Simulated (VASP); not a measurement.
# LiTaO3 (R3c) in VASP: notebook

LiTaO3 is run at these levels: PBEsol+D3(BJ); tasks: single point, relaxation of cell and atoms.

Everything below comes from runs of VASP 6.6.1. Logs are shortened: lines on timing, memory, paths and dates and some standing lists are left out, and cuts for length are marked.

## 1. The cell of the first run

Symmetry: R3c, No. 161, trigonal system. The conventional cell has a = 5.093 Å, b = 5.093 Å, c = 13.695 Å, α = 90.00°, β = 90.00°, γ = 120.00°. Li (site symmetry 3) has 6 O at 2.00 to 2.26 Å within 2.7 Å. Ta (site symmetry 3) has 6 O at 1.91 to 2.05 Å within 2.5 Å. O (site symmetry 1) has 2 Ta at 1.91 to 2.05 Å and 2 Li at 2.00 to 2.26 Å within 2.5 Å.

## 2. Single point, PBEsol+D3(BJ)

The input, INCAR:

```
SYSTEM = LiTaO3
PREC = Accurate ; ENCUT = 520
EDIFF = 1E-7 ; ISMEAR = 0
SIGMA = 0.02 ; LREAL = .FALSE.
LASPH = .TRUE. ; NELM = 100
ALGO = Normal ; ISIF = 2
LWAVE = .FALSE. ; LCHARG = .FALSE.
GGA = PS ; IVDW = 12
NBANDS = 43
```

The input, KPOINTS:

```
Automatic mesh
0
G
  6 6 6
  0 0 0
```

The input, POSCAR:

```
LiTaO3
1.0
    2.5464502519      1.4701937384      4.5649022204
   -2.5464502519      1.4701937384      4.5649022204
    0.0000000000     -2.9403874768      4.5649022204
Li Ta O
2 2 6
Direct
    0.2838002345      0.2838002345      0.2838002345
    0.7838002345      0.7838002345      0.7838002345
   -0.0003172094     -0.0003172094     -0.0003172094
    0.4996827906      0.4996827906      0.4996827906
    0.1129374085      0.3705488472      0.7241307192
    0.7241307192      0.1129374085      0.3705488472
    0.3705488472      0.7241307192      0.1129374085
    0.2241307192      0.8705488472      0.6129374085
    0.8705488472      0.6129374085      0.2241307192
    0.6129374085      0.2241307192      0.8705488472
```

Potentials or basis: VASP PAW PBE potentials, release 64 (Li_sv, Ta_pv, O).

Run with:

```console
$ cat potpaw_PBE.64/Li_sv/POTCAR potpaw_PBE.64/Ta_pv/POTCAR potpaw_PBE.64/O/POTCAR > POTCAR
$ mpirun -np 1 vasp_std > vasp.out
```

OUTCAR:

```text
SYSTEM = LiTaO3
   PREC = Accurate
   ENCUT = 520
   EDIFF = 1E-7
   ISMEAR = 0
   LREAL = .FALSE.
   LASPH = .TRUE.
   NELM = 100
   ISIF = 2
   GGA = PS
   IVDW = 12
 IVDW          = 12

 ion  position               nearest neighbor table
   1  0.284  0.284  0.284-   8 2.00  10 2.00   9 2.00   5 2.26   7 2.26   6 2.26   4 2.96   3 3.02
                             3 3.02   3 3.02
   2  0.784  0.784  0.784-   7 2.00   6 2.00   5 2.00   9 2.26   8 2.26  10 2.26   3 2.96   4 3.02
                             4 3.02   4 3.02
   3  1.000  1.000  1.000-   5 1.91   6 1.91   7 1.91   9 2.05   8 2.05  10 2.05   2 2.96   1 3.02
                             1 3.02   1 3.02
   4  0.500  0.500  0.500-   9 1.91  10 1.91   8 1.91   5 2.05   7 2.05   6 2.05   1 2.96   2 3.02
                             2 3.02   2 3.02
   5  0.113  0.371  0.724-   3 1.91   2 2.00   4 2.05   1 2.26
   6  0.724  0.113  0.371-   3 1.91   2 2.00   4 2.05   1 2.26
   7  0.371  0.724  0.113-   3 1.91   2 2.00   4 2.05   1 2.26
   8  0.224  0.871  0.613-   4 1.91   1 2.00   3 2.05   2 2.26
   9  0.871  0.613  0.224-   4 1.91   1 2.00   3 2.05   2 2.26
  10  0.613  0.224  0.871-   4 1.91   1 2.00   3 2.05   2 2.26

  LATTYP: Found a trigonal (rhomboedric) cell.
 ALAT       =     5.4299365370
 COS(alpha) =     0.5601436355

  Lattice vectors:

 A1 = (   2.5464502519,   1.4701937384,   4.5649022204)
 A2 = (  -2.5464502519,   1.4701937384,   4.5649022204)
 A3 = (   0.0000000000,  -2.9403874768,   4.5649022204)

Analysis of symmetry for initial positions (statically):
=====================================================================
 Subroutine PRICEL returns:
 Original cell was already a primitive cell.

 Routine SETGRP: Setting up the symmetry group for a
 trigonal (rhombohedral) supercell.

 Subroutine GETGRP returns: Found  6 space group operations
 (whereof  3 operations were pure point group operations)
 out of a pool of 12 trial point group operations.

The static configuration has the point symmetry C_3 .
 The point group associated with its full space group is C_3v.

Analysis of symmetry for dynamics (positions and initial velocities):
=====================================================================
 Subroutine PRICEL returns:
 Original cell was already a primitive cell.

 Routine SETGRP: Setting up the symmetry group for a
 trigonal (rhombohedral) supercell.

 Subroutine GETGRP returns: Found  6 space group operations
 (whereof  3 operations were pure point group operations)
 out of a pool of 12 trial point group operations.

The dynamic configuration has the point symmetry C_3 .
[... 126 lines left out ...]
   PSTRESS=    0.0 pullay stress
   NELECT =      64.0000    total number of electrons
   NUPDOWN=      -1.0000    fix difference up-down
   EMIN   =  10.00;   EMAX   =-10.00  energy-range for DOS
   EFERMI =   0.00;   METHOD = LEGACY
   ISMEAR =     0;   SIGMA  =   0.02  broadening in eV -4-tet -1-fermi 0-gaus
   EFERMI_NEDOS =   21; number of points for ismear=-14 and -15
   IALGO  =     38    algorithm
   IMIX   =      4    mixing-type and parameters
     AMIX     =   0.40;   BMIX     =  1.00
     AMIX_MAG =   1.60;   BMIX_MAG =  1.00
  volume/ion in A,a.u.               =      10.25        69.20
  Fermi-wavevector in a.u.,A,eV,Ry     =   1.399063  2.643846 26.631741  1.957378
  Thomas-Fermi vector in A             =   2.522160
   LORBIT       =      0    0 simple, 1 ext, 2 COOP (PROOUT), +10 PAW based schemes
   GGA     = PS    functional components
   LHFCALC =     F    Hartree Fock is set to
   AEXX    =    0.0000 exact exchange contribution
   IVDW    =    12    specifies the selected vdW correction
   LEPSILON=     F    determine dielectric tensor
   LRPA    =     F    only Hartree local field effects (RPA)
 non-spin polarized calculation
 Gauss-broadening in eV      SIGMA  =   0.02
  energy-cutoff  :      520.00
  volume of cell :      102.54
 maximum number of plane-waves:      2794
   NGX = 21   NGY = 21   NGZ = 21

 number of electron      63.9999998 magnetization

 Free energy of the ion-electron system (eV)
  ---------------------------------------------------
  ext. energy  EPLUGINS =         0.00000000
  ---------------------------------------------------
  free energy    TOTEN  =       -87.74942851 eV

  energy without entropy =      -87.74942851  energy(sigma->0) =      -87.74942851

 E-fermi :   2.0697     XC(G=0): -11.2761

 val. band max:        1.8383504870   @ k =   0.1667   0.1667   0.1667
 cond. band min:       5.6796062926   @ k =   0.0000   0.0000   0.0000
 fundamental gap:      3.8412558056
 Fermi energy:         2.0696752294

 k-point     1 :       0.0000    0.0000    0.0000
  band No.  band energies     occupation
      1     -39.9098      2.00000
      2     -39.9063      2.00000
      3     -31.7358      2.00000
      4     -31.7358      2.00000
      5     -31.7075      2.00000
      6     -31.6099      2.00000
[... 1093 lines left out ...]
     42      12.1612      0.00000
     43      12.7606      0.00000

 [... further k-points ...]

------------------------ aborting loop because EDIFF is reached ----------------------------------------

 Edisp (eV)   -2.01675

 E8    (eV) :    -1.2966

  FORCE on cell =-STRESS in cart. coord.  units (eV):
  Direction    XX          YY          ZZ          XY          YZ          ZX
  --------------------------------------------------------------------------------------
  -------------------------------------------------------------------------------------
  Total       0.59707     0.59707     0.49085     0.00000     0.00000     0.00000
  in kB       9.32922     9.32922     7.66948     0.00000     0.00000     0.00000
  external pressure =        8.78 kB  Pullay stress =        0.00 kB

 VOLUME and BASIS-vectors are now :
 -----------------------------------------------------------------------------
  energy-cutoff  :      520.00
  volume of cell :      102.54
      direct lattice vectors                 reciprocal lattice vectors
     2.546450252  1.470193738  4.564902220     0.196351764  0.113363744  0.073020914
    -2.546450252  1.470193738  4.564902220    -0.196351764  0.113363744  0.073020914
     0.000000000 -2.940387477  4.564902220     0.000000000 -0.226727488  0.073020914

 POSITION                                       TOTAL-FORCE (eV/Angst)
 -----------------------------------------------------------------------------------
      0.00000      0.00000      3.88656         0.000000      0.000000      0.005039
      0.00000      0.00000     10.73391         0.000000      0.000000      0.005039
      0.00000      0.00000     13.69036         0.000000      0.000000     -0.103007
      0.00000      0.00000      6.84301         0.000000      0.000000     -0.103007
     -0.65599     -1.41841      5.51265        -0.041423      0.057733      0.032656
      1.55637      0.14110      5.51265        -0.029286     -0.064740      0.032656
     -0.90038      1.27731      5.51265         0.070709      0.007007      0.032656
     -1.64607     -0.19288      7.79510        -0.070709      0.007007      0.032656
      0.65599      1.52198      7.79510         0.041423      0.057733      0.032656
      0.99008     -1.32910      7.79510         0.029286     -0.064740      0.032656
 -----------------------------------------------------------------------------------
    total drift:                               -0.000000      0.000001     -0.001765

  FREE ENERGIE OF THE ION-ELECTRON SYSTEM (eV)
  ---------------------------------------------------
  free  energy   TOTEN  =       -89.7661748950 eV

  energy  without entropy=      -89.7661748950  energy(sigma->0) =      -89.76617489
```

stdout:

```text
POSCAR found type information on POSCAR LiTaO
 POSCAR found :  3 types and      10 ions
 scaLAPACK will be used
 -----------------------------------------------------------------------------
|                                                                             |
|                                                                             |
|     You enforced a specific xc type in the INCAR file but a different       |
|     I HOPE YOU KNOW WHAT YOU ARE DOING!                                     |
|                                                                             |
 -----------------------------------------------------------------------------

 LDA part: xc-table for (Slater+PW92), standard interpolation
 POSCAR, INCAR and KPOINTS ok, starting setup
 FFT: planning ... GRIDC
 FFT: planning ... GRID_SOFT
 FFT: planning ... GRID
 WAVECAR not read
 entering main loop
```

Wall time 4.1 min (1 thread of Intel Xeon Platinum 8375C at 2.90GHz (Ice Lake), shared host); peak memory 0.3 GiB.

What came out:

```
Free energy                : -89.7662 eV
Largest force              : 0.103 eV/Å
Band gap on the k mesh     : 3.84 eV (least direct gap 3.87 eV)
Dispersion energy per atom : -0.202 eV
```

Forces in eV/Å, atoms in the order of the input:
```
Li   0.000  0.000  0.005
Li   0.000  0.000  0.005
Ta   0.000  0.000 -0.103
Ta   0.000  0.000 -0.103
O   -0.041  0.058  0.033
O   -0.029 -0.065  0.033
O    0.071  0.007  0.033
O   -0.071  0.007  0.033
O    0.041  0.058  0.033
O    0.029 -0.065  0.033
```

Levels at points of the mesh, in eV from the valence-band top:
| k point | band 30 | band 31 | band 32 | band 33 | band 34 | band 35 |
| --- | --- | --- | --- | --- | --- | --- |
| (0.00, 0.00, 0.00) | -0.31 | -0.02 | -0.02 | 3.84 | 3.84 | 4.17 |
| (0.50, 0.00, 0.00) | -0.34 | -0.24 | -0.24 | 4.62 | 4.62 | 5.34 |
| (0.50, 0.50, 0.00) | -0.54 | -0.42 | -0.30 | 3.89 | 4.47 | 5.09 |
| (0.50, 0.50, 0.50) | -0.30 | -0.30 | -0.30 | 5.25 | 5.25 | 5.55 |

Caveat: the cutoff is under 1.25 times the usual one of these potentials, so pressure, stress and relaxed cells hold a basis-set (Pulay) error; the PAW data sets were made with another functional, which shifts forces and pressure a little; spin-orbit coupling is left out, which moves the levels of the heavy elements. A k mesh can miss the band edges.

## 3. Relaxation of cell and atoms, PBEsol+D3(BJ)

This run uses another cell than the first one, of 10.57 Å³/atom.

The input, INCAR:

```
SYSTEM = LiTaO3
ALGO = Normal ; EDIFF = 1E-6
EDIFFG = -0.005 ; ENCUT = 600
GGA = PS ; IBRION = 2
ISIF = 3 ; ISMEAR = 0
IVDW = 12 ; LASPH = .True.
LCHARG = .False. ; LREAL = .False.
LWAVE = .False. ; NELM = 100
NSW = 80 ; PREC = Accurate
SIGMA = 0.02
```

The input, KPOINTS:

```
k-points
0
Gamma
  6 6 6
  0 0 0
```

The input, POSCAR:

```
LiTaO3
1.0
    2.5770000000      1.4878316437      4.5943333333
   -2.5770000000      1.4878316437      4.5943333333
    0.0000000000     -2.9756632874      4.5943333333
Li Ta O
2 2 6
Direct
    0.2808000000      0.2808000000      0.2808000000
    0.7808000000      0.7808000000      0.7808000000
    0.0009000000      0.0009000000      0.0009000000
    0.5009000000      0.5009000000      0.5009000000
    0.1192700000      0.3637000000      0.7264300000
    0.7264300000      0.1192700000      0.3637000000
    0.3637000000      0.7264300000      0.1192700000
    0.2264300000      0.8637000000      0.6192700000
    0.8637000000      0.6192700000      0.2264300000
    0.6192700000      0.2264300000      0.8637000000
```

Potentials or basis: VASP PAW PBE potentials, release 64 (Li_sv, Ta_pv, O).

Run with:

```console
$ cat potpaw_PBE.64/Li_sv/POTCAR potpaw_PBE.64/Ta_pv/POTCAR potpaw_PBE.64/O/POTCAR > POTCAR
$ mpirun -np 1 vasp_std > vasp.out
```

It took 47 min on 1 thread of Intel Xeon Platinum 8375C at 2.90GHz (Ice Lake), shared host; peak memory 0.41 GiB.

It converged, with:

* Free energy: -89.7942 eV
* Relaxed volume: 10.26 Å³/atom
* Relaxed cell: a = 5.431 Å, b = 5.431 Å, c = 5.431 Å, α = 55.94°, β = 55.94°, γ = 55.94°
* Space group after relaxing (to 0.1 Å): R3c (No. 161)
* Energy gained by relaxing: 4.5 meV/atom
* Ionic steps: 21
* Pressure after relaxing: 0.0 GPa
* Largest force after relaxing: 0.004 eV/Å
* Band gap on the k mesh: 3.79 eV (least direct gap 3.82 eV)
* Dispersion energy per atom: -0.201 eV

Forces on the atoms (eV/Å):
```
Li   0.000  0.000  0.003
Li   0.000  0.000  0.003
Ta   0.000  0.000  0.002
Ta   0.000  0.000  0.002
O    0.000 -0.004 -0.002
O    0.003  0.002 -0.002
O   -0.004  0.002 -0.002
O    0.004  0.002 -0.002
O    0.000 -0.004 -0.002
O   -0.003  0.002 -0.002
```

Step by step:
```tsv
step	energy change (eV)	largest force (eV/Å)	pressure (GPa)	volume (Å³)
1	0.0000	0.2714	-2.95	105.69
2	-0.0149	0.3053	3.00	102.74
3	-0.0220	0.2353	0.77	103.79
4	-0.0332	0.1453	-0.05	103.50
5	-0.0332	0.1454	-0.06	103.50
6	-0.0385	0.0865	-0.28	103.37
7	-0.0420	0.0313	-0.62	103.19
8	-0.0419	0.0878	1.07	102.41
9	-0.0430	0.0428	0.22	102.80
10	-0.0439	0.0362	0.17	102.72
11	-0.0442	0.0398	0.13	102.65
12	-0.0445	0.0330	-0.29	102.78
13	-0.0445	0.0338	-0.30	102.77
14	-0.0447	0.0287	-0.23	102.75
15	-0.0450	0.0188	-0.08	102.67
16	-0.0450	0.0213	-0.02	102.64
17	-0.0451	0.0148	0.02	102.62
18	-0.0452	0.0067	0.16	102.55
19	-0.0453	0.0146	-0.04	102.64
20	-0.0453	0.0134	-0.03	102.63
21	-0.0453	0.0043	-0.01	102.64
```

Final structure:
```
Li Ta O
1.0
     2.54745    1.47077    4.56578
    -2.54745    1.47077    4.56578
     0.00000   -2.94155    4.56578
Li Ta O
2 2 6
Cartesian
  0.0000 0.0000 3.8853
  0.0000 0.0000 10.7340
  0.0000 0.0000 13.6869
  0.0000 0.0000 6.8382
  -0.6586 -1.4183 5.5164
  1.5576 0.1388 5.5164
  -0.8990 1.2795 5.5164
  -1.6484 -0.1913 7.7993
  0.6586 1.5232 7.7993
  0.9899 -1.3319 7.7993
```

Levels at points of the mesh, in eV from the valence-band top:
```csv
k point,band 30,band 31,band 32,band 33,band 34,band 35
"(0.00, 0.00, 0.00)",-0.28,-0.03,-0.03,3.79,3.79,4.11
"(0.50, 0.00, 0.00)",-0.34,-0.24,-0.24,4.62,4.62,5.31
"(0.50, 0.50, 0.00)",-0.52,-0.42,-0.30,3.83,4.44,5.04
"(0.50, 0.50, 0.50)",-0.29,-0.29,-0.29,5.22,5.22,5.52
```

Caveat: the cutoff is under 1.25 times the usual one of these potentials, so pressure, stress and relaxed cells hold a basis-set (Pulay) error; the PAW data sets were made with another functional, which shifts forces and pressure a little; spin-orbit coupling is left out, which moves the levels of the heavy elements.
